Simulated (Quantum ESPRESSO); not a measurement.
A calculation with Quantum ESPRESSO 7.5 of MgTe (native input, structure typed inline):

The input pw.in:

```
&CONTROL
  calculation = 'scf'
  prefix = 'pwscf'
  outdir = './tmp'
  pseudo_dir = './pseudo'
  tprnfor = .true.
  tstress = .true.
  disk_io = 'nowf'
/
&SYSTEM
  ibrav = 0
  nat = 2
  ntyp = 2
  ecutwfc = 55
  ecutrho = 440
  nbnd = 9
  occupations = 'smearing'
  smearing = 'fd'
  degauss = 0.00367493
/
&ELECTRONS
  conv_thr = 4d-10
  electron_maxstep = 120
  mixing_beta = 0.5
/
ATOMIC_SPECIES
Te   127.6000 Te_pbe_v1.uspp.F.UPF
Mg    24.3050 Mg.pbe-n-kjpaw_psl.0.3.0.UPF
CELL_PARAMETERS angstrom
   0.0000000000    2.9723952200    2.9723952200
   2.9723952200    0.0000000000    2.9723952200
   2.9723952200    2.9723952200    0.0000000000
ATOMIC_POSITIONS crystal
Te     0.5000000000    0.5000000000    0.5000000000
Mg     0.0000000000    0.0000000000    0.0000000000
K_POINTS automatic
8 8 8 0 0 0
```

Potentials or basis: SSSP 1.3 efficiency PBE.

Launch:

```sh
$ OMP_NUM_THREADS=1 pw.x -in pw.in > pw.out
```

The cell comes from a database or a generator and needn't be the stable form of this composition.

Write the same calculation in another form: ASE script, structure from a CIF.

As run:

run.py

```python
import numpy as np
from ase.calculators.espresso import Espresso, EspressoProfile
import spglib
from ase import Atoms
from ase.io import read

atoms = read('MgTe.cif')
cell, pos, num = spglib.standardize_cell((atoms.cell[:], atoms.get_scaled_positions(), atoms.numbers), to_primitive=True, symprec=1e-4)
atoms = Atoms(numbers=num, cell=cell, scaled_positions=pos, pbc=True)

input_data = {
    'control': {'calculation': 'scf', 'prefix': 'pwscf', 'outdir': './tmp', 'tprnfor': True, 'tstress': True, 'disk_io': 'nowf'},
    'system': {'ecutwfc': 55.0, 'ecutrho': 440.0, 'nbnd': 9, 'occupations': 'smearing', 'smearing': 'fd', 'degauss': 0.00367493},
    'electrons': {'conv_thr': 4e-10, 'electron_maxstep': 120, 'mixing_beta': 0.5},
}
pseudopotentials = {'Te': 'Te_pbe_v1.uspp.F.UPF', 'Mg': 'Mg.pbe-n-kjpaw_psl.0.3.0.UPF'}
profile = EspressoProfile(command='pw.x', pseudo_dir='pseudo')
dft = Espresso(profile=profile, input_data=input_data, pseudopotentials=pseudopotentials, kpts=(8, 8, 8), koffset=(0, 0, 0))
atoms.calc = dft

print(f'energy {atoms.get_potential_energy():.8f} eV')
print('forces (eV/A)')
print(np.round(atoms.get_forces(), 6))
print('stress (eV/A^3, Voigt)')
print(np.round(atoms.get_stress(), 8))
print(f'Fermi level {dft.get_fermi_level():.4f} eV')
```

File MgTe.cif:

```cif
data_MgTe
_cell_length_a 5.94479044
_cell_length_b 5.94479044
_cell_length_c 5.94479044
_cell_angle_alpha 90.00000000
_cell_angle_beta 90.00000000
_cell_angle_gamma 90.00000000
_space_group_name_H-M_alt 'Fm-3m'
_space_group_name_Hall '-F 4 2 3'
_space_group_IT_number 225
loop_
_space_group_symop_operation_xyz
'x,y,z'
'-x,-y,-z'
'-y,x,z'
'y,-x,-z'
'-x,-y,z'
'x,y,-z'
'y,-x,z'
'-y,x,-z'
'x,-y,-z'
'-x,y,z'
'-y,-x,-z'
'y,x,z'
'-x,y,-z'
'x,-y,z'
'y,x,-z'
'-y,-x,z'
'z,x,y'
'-z,-x,-y'
'z,-y,x'
'-z,y,-x'
'z,-x,-y'
'-z,x,y'
'z,y,-x'
'-z,-y,x'
'-z,x,-y'
'z,-x,y'
'-z,-y,-x'
'z,y,x'
'-z,-x,y'
'z,x,-y'
'-z,y,x'
'z,-y,-x'
'y,z,x'
'-y,-z,-x'
'x,z,-y'
'-x,-z,y'
'-y,z,-x'
'y,-z,x'
'-x,z,y'
'x,-z,-y'
'-y,-z,x'
'y,z,-x'
'-x,-z,-y'
'x,z,y'
'y,-z,-x'
'-y,z,x'
'x,-z,y'
'-x,z,-y'
'x,y+1/2,z+1/2'
'-x,-y+1/2,-z+1/2'
'-y,x+1/2,z+1/2'
'y,-x+1/2,-z+1/2'
'-x,-y+1/2,z+1/2'
'x,y+1/2,-z+1/2'
'y,-x+1/2,z+1/2'
'-y,x+1/2,-z+1/2'
'x,-y+1/2,-z+1/2'
'-x,y+1/2,z+1/2'
'-y,-x+1/2,-z+1/2'
[... 41 lines left out ...]
'-x+1/2,-y,z+1/2'
'x+1/2,y,-z+1/2'
'y+1/2,-x,z+1/2'
'-y+1/2,x,-z+1/2'
'x+1/2,-y,-z+1/2'
'-x+1/2,y,z+1/2'
'-y+1/2,-x,-z+1/2'
'y+1/2,x,z+1/2'
'-x+1/2,y,-z+1/2'
'x+1/2,-y,z+1/2'
'y+1/2,x,-z+1/2'
'-y+1/2,-x,z+1/2'
'z+1/2,x,y+1/2'
'-z+1/2,-x,-y+1/2'
'z+1/2,-y,x+1/2'
'-z+1/2,y,-x+1/2'
'z+1/2,-x,-y+1/2'
'-z+1/2,x,y+1/2'
'z+1/2,y,-x+1/2'
'-z+1/2,-y,x+1/2'
'-z+1/2,x,-y+1/2'
'z+1/2,-x,y+1/2'
'-z+1/2,-y,-x+1/2'
'z+1/2,y,x+1/2'
'-z+1/2,-x,y+1/2'
'z+1/2,x,-y+1/2'
'-z+1/2,y,x+1/2'
'z+1/2,-y,-x+1/2'
'y+1/2,z,x+1/2'
'-y+1/2,-z,-x+1/2'
'x+1/2,z,-y+1/2'
'-x+1/2,-z,y+1/2'
'-y+1/2,z,-x+1/2'
'y+1/2,-z,x+1/2'
'-x+1/2,z,y+1/2'
'x+1/2,-z,-y+1/2'
'-y+1/2,-z,x+1/2'
'y+1/2,z,-x+1/2'
'-x+1/2,-z,-y+1/2'
'x+1/2,z,y+1/2'
'y+1/2,-z,-x+1/2'
'-y+1/2,z,x+1/2'
'x+1/2,-z,y+1/2'
'-x+1/2,z,-y+1/2'
'x+1/2,y+1/2,z'
'-x+1/2,-y+1/2,-z'
'-y+1/2,x+1/2,z'
'y+1/2,-x+1/2,-z'
'-x+1/2,-y+1/2,z'
'x+1/2,y+1/2,-z'
'y+1/2,-x+1/2,z'
'-y+1/2,x+1/2,-z'
'x+1/2,-y+1/2,-z'
'-x+1/2,y+1/2,z'
'-y+1/2,-x+1/2,-z'
'y+1/2,x+1/2,z'
'-x+1/2,y+1/2,-z'
'x+1/2,-y+1/2,z'
'y+1/2,x+1/2,-z'
'-y+1/2,-x+1/2,z'
'z+1/2,x+1/2,y'
'-z+1/2,-x+1/2,-y'
'z+1/2,-y+1/2,x'
'-z+1/2,y+1/2,-x'
'z+1/2,-x+1/2,-y'
'-z+1/2,x+1/2,y'
'z+1/2,y+1/2,-x'
'-z+1/2,-y+1/2,x'
'-z+1/2,x+1/2,-y'
'z+1/2,-x+1/2,y'
'-z+1/2,-y+1/2,-x'
'z+1/2,y+1/2,x'
'-z+1/2,-x+1/2,y'
'z+1/2,x+1/2,-y'
'-z+1/2,y+1/2,x'
'z+1/2,-y+1/2,-x'
'y+1/2,z+1/2,x'
'-y+1/2,-z+1/2,-x'
'x+1/2,z+1/2,-y'
'-x+1/2,-z+1/2,y'
'-y+1/2,z+1/2,-x'
'y+1/2,-z+1/2,x'
'-x+1/2,z+1/2,y'
'x+1/2,-z+1/2,-y'
'-y+1/2,-z+1/2,x'
'y+1/2,z+1/2,-x'
'-x+1/2,-z+1/2,-y'
'x+1/2,z+1/2,y'
'y+1/2,-z+1/2,-x'
'-y+1/2,z+1/2,x'
'x+1/2,-z+1/2,y'
'-x+1/2,z+1/2,-y'
loop_
_atom_site_label
_atom_site_type_symbol
_atom_site_symmetry_multiplicity
_atom_site_Wyckoff_symbol
_atom_site_fract_x
_atom_site_fract_y
_atom_site_fract_z
_atom_site_occupancy
Te1 Te 4 b 0.5000000000 0.0000000000 0.0000000000 1
Mg1 Mg 4 a 0.0000000000 0.0000000000 0.0000000000 1
```

Potentials or basis: SSSP 1.3 efficiency PBE.

Command:

```bash
$ OMP_NUM_THREADS=1 python run.py
```

Both were run:

|  | native input, structure typed inline | ASE script, structure from a CIF |
| --- | --- | --- |
| Pressure | 0.6 GPa | 0.6 GPa |
| Band gap on the k mesh | 0.37 eV, indirect (least direct gap 2.18 eV) | 0.37 eV, indirect (least direct gap 2.18 eV) |

Keys that steer only the numerical path or the files written may differ.

Caveat: spin-orbit coupling is left out, which moves the levels of the heavy elements.

Time and hardware: two timed runs behind this (PBE single point; inputs of 2 atoms) took 16 s of wall time each, on one thread of Arm Neoverse V1. The hosts were shared, so the times are rough.
